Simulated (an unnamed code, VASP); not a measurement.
Two plane-wave programs on Fe

```
Fe
1.0
     2.28594    0.00000    0.00000
    -1.14297    1.97969    0.00000
     0.00000    0.00000    4.33729
Fe
2
Direct
  0.33333 0.66667 0.25000
  0.66667 0.33333 0.75000
```

Alike in both runs: task single point; functional PBEsol; k mesh 33 × 33 × 18; occupations gaussian, width 0.15 eV; no spin polarisation.

```csv
,VASP,unnamed code
version,VASP 6.6.1,unnamed code
potentials or method,"VASP PAW PBE potentials, release 64 (Fe)","scalar-relativistic, plane waves, PAW"
plane-wave cutoff (eV),520,420
valence electrons in the cell,16,32
```

|  | VASP | unnamed code | unnamed code less VASP |
| --- | --- | --- | --- |
| gap on the k mesh at the Fermi level (eV) | none | none | - |
| pressure (GPa) | 10.3 | 10.8 | +0.55 |
| largest component of the traceless stress (GPa) | 53.12 | 54.47 | +1.347 |

A gap of «none» marks a metal or a gap that the smearing closes. The two sets of potentials don't hold the same shells in valence.

Caveats: the PAW data sets were made with another functional, which shifts forces and pressure a little (VASP); the run has no spin polarisation. Spin polarisation is off, so any magnetic state and its effect on volume and gap are missing.
